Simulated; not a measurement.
# Stress against strain in HfC

```xyz
2
Lattice="0.0000 2.3250 2.3250 2.3250 0.0000 2.3250 2.3250 2.3250 0.0000" Properties=species:S:1:pos:R:3 pbc="T T T"
Hf    2.3250    2.3250    2.3250
C     0.0000    0.0000    0.0000
```

Atom numbers follow the list: Hf1, C2.

The cell is COD entry 1539502, as deposited and not checked against the literature; nothing was relaxed.

Spin–orbit coupling is left out, though it moves levels of the heavy atoms by tenths of an eV or more.

Theory: DFT, PBE, all-electron LAPW, scalar-relativistic.

The runs use a Γ-centred 15×15×15 k mesh, Fermi–Dirac smearing of 0.05 eV, basis error target 1 meV/atom, no spin polarisation.

The strain is applied along the Cartesian axes of the cell as listed (the other components stay zero). Fractional coordinates are held (clamped ions).

σ is the change of stress from the unstrained cell, whose pressure is 0.25 GPa (positive in compression); in σ tension is positive, so slopes are stress–strain coefficients at that pressure. In a metal the k mesh adds noise.

Only quantities that a quadratic follows smoothly over the whole series are listed; rougher ones are left out.

| εxx = εyy | σzz (GPa) | σxx (GPa) |
| --- | --- | --- |
| -0.0300 | -6.61 | -21.55 |
| -0.0200 | -4.37 | -13.49 |
| -0.0100 | -2.16 | -6.34 |
| 0.0000 | 0.00 | 0.00 |
| 0.0100 | 2.07 | 5.63 |
| 0.0300 | 5.80 | 15.07 |

(1) Fit the series and read off the stiffness at zero strain.

(2) One run, at εxx = εyy = 0.0200, is withheld. Predict its row.

Answers

(1) Least-squares fits y = p0 + p1 x + p2 x² to the rows give σzz (GPa): p1 = 208, p2 = -450; σxx (GPa): p1 = 608, p2 = -3600. So 2 C12 = 208 GPa and C11 + C12 = 608 GPa.

(2) The fits give 3.97, 10.75; the run gave 4.00, 10.63.

Time and hardware: 7 timed runs behind this (inputs of 2 atoms) took 17 to 40 s of wall time each (median 37 s), on one thread of Intel Xeon 6975P-C (Granite Rapids), where recorded. Launch command of the longest: `dft run input.yaml --threads 1 --pin off --max-ram 3072MiB --backend cpu --events-out ev --progress --plain --runs-dir out`. Some hosts were shared, so the times are rough. The program was a development build.
